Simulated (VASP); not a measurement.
**NiO2: single point with PBE+U**

Crystal: NiO2.

```
Ni O
1.0
     2.43770   -1.40705    0.00000
     2.43770    1.40705    0.00000
    -1.60732    0.00000    4.52531
Ni O
1 2
Direct
  0.00000 0.00000 0.00000
  0.73800 0.73800 0.23100
  0.26200 0.26200 0.76900
```

- Program: VASP 6.6.1
- Task: single point
- Functional: PBE
- Potentials or basis: VASP PAW PBE potentials, release 64 (Ni, O)
- Cutoff: 520 eV
- k mesh: 8 × 8 × 4
- Occupations: gaussian, width 0.05 eV
- Spin: collinear spin, ferromagnetic start
- Starting moments: [1.0, 0.0, 0.0] μB
- Fixed moment: 0 μB
- Hubbard terms: Ni d U = 8 eV
- Further INCAR settings: ALGO = Fast; EDIFF = 1e-06; NBANDS = 22

| Property | Result |
| --- | --- |
| Pressure | -18.3 GPa |
| Largest force | 2.147 eV/Å |
| Net moment | 0.00 μB per cell |
| Valence electrons inside the program's atomic spheres | Ni 9.45; O 4.85 |

Forces in eV/Å, atoms in the order of the input:
```
Ni   0.000  0.000  0.000
O    0.220  0.000 -2.136
O   -0.220  0.000  2.136
```

Stress tensor (GPa, compression positive):
```
-18.48   0.00   2.31
  0.00 -17.27   0.00
  2.31   0.00 -19.22
```

Eigenvalues of the final occupation matrices:
```tsv
site	spin	trace	eigenvalues
site 1 d	1	4.18	0.59 0.60 1.00 1.00 1.00
site 1 d	2	4.18	0.59 0.60 1.00 1.00 1.00
```

Run time: 97 s on 1 thread of Intel(R) Xeon(R) Platinum 8488C (Sapphire Rapids), on a shared host, peak memory 0.22 GiB.

Caveat: the total moment is fixed, so each spin has its own Fermi level; forces of over 1 eV/Å show positions far from the minimum, so gaps and moduli don't describe the material at rest. The state reached can hang on the start; a lower one may exist.
